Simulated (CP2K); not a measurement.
NiSb (Breithauptite):

```xyz
4
Lattice="3.9280 0.0000 0.0000 -1.9640 3.4017 0.0000 0.0000 0.0000 5.1200" Properties=species:S:1:pos:R:3 pbc="T T T"
Sb    1.9640    1.1339    3.8400
Sb    0.0000    2.2678    1.2800
Ni    0.0000    0.0000    2.5600
Ni    0.0000    0.0000    0.0000
```

Base run:

- Program: CP2K 2026.2
- Functional: PBE
- Potentials or basis: POTENTIAL_UZH Sb GTH-PBE-q5; GTH_POTENTIALS Ni GTH-PBE-q18; DZVP-MOLOPT-PBE-GTH, DZVP-MOLOPT-SR-GTH basis
- Density cutoff: 8163 eV
- k mesh: 6 × 6 × 4
- Occupations: fermi-dirac, width 0.05 eV
- Spin: collinear spin, ferromagnetic start
- Starting moments: [0.0, 0.0, 1.0, 1.0] μB
- Fixed moment: 0 μB

Its results: pressure 7.3 GPa.

Task: The run is repeated on the same cell with these changes: fixed moment from 0 μB to 2 μB. What comes out?

Result: Pressure 10.8 GPa; site moments Sb +0.33; Ni +0.67 μB.

Caveats: the basis of atomic orbitals isn't converged, which shifts pressures, moduli and gaps; the moment is held away from its start (some runs).

Cost: of two timed runs behind this (PBE single point; inputs of 4 atoms), the shorter took 2.2 min of wall time and the longer 2.3 min, on one thread of Intel Xeon Platinum 8259CL (Skylake/Cascade Lake). Launch command: `OMP_NUM_THREADS=1 cp2k.psmp -i nisb_scf.inp -o nisb_scf.out`. The hosts were shared with other jobs.
